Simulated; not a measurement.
## Does TaAlO4 in Cmmm form from Al2O3 and Ta2O5?

Plane-wave DFT with scalar-relativistic PAW potentials, cutoff 420 eV, Γ-centred meshes chosen by cell and gap, Gaussian smearing with energies taken to zero width. Every cell was relaxed (cell and atoms) in a run of its own, within the symmetry of its start. Functional: LDA.

The ternary relaxed to Cmmm, 6 atoms in the computed cell, a = 6.336 Å, b = 6.445 Å, c = 2.961 Å; sites (symmetry × multiplicity) Ta mmm × 2, Al mmm × 2, O 2mm × 4 + m2m × 4.

Total energies hold large constants for each element; a whole number of eV per atom of each element is taken off below, which cancels in a balanced reaction.

```csv
compound,lowest structure computed,structures tried,V (Å³/atom),gap on mesh (eV),"E (eV per formula unit, common shift removed)"
TaAlO4,Cmmm,1,10.08,1.82,-20.3584
Al2O3,R-3c,9,8.32,6.43,-17.9282
Ta2O5,C2/c,5,11.63,3.19,-23.1175
```

Task: Balance the reaction and work out its energy at 0 K.

Result: The balance is 1/2 Al2O3 + 1/2 Ta2O5 → TaAlO4. ΔE = 0.164 eV per formula unit, 27 meV/atom, and the volume changes by -1.7 %. This form of the ternary lies above these binaries, so at 0 K it is at best metastable, by at least this much: a few tens of meV per atom are within reach of entropy at synthesis temperatures (k_BT is 86 meV at 1000 K), though mixing entropy favours a disordered solid solution, not this ordered cell. Against the elements it is bound by 3.24 eV/atom, 118 times the size of this reaction energy: the binaries together are bound more strongly still, and stability is decided by the small difference. A lower form of a binary that wasn't tried would raise the value, and a lower form of the ternary would lower it.

Spin-orbit coupling is left out, which matters for the bands of heavy elements.

Run times: 6 timed runs behind this took 0.89 to 62 s of wall time each (median 24 s), on 1 to 4 threads of various AMD EPYC, Arm Neoverse and Intel Xeon processors (where recorded). Launch command of the longest: `dft run input.yaml --threads 1 --pin off --max-ram 2560MiB --backend cpu --events-out ev --progress --plain --runs-dir out`. Some hosts were shared, so the times are rough. The program was a development build.
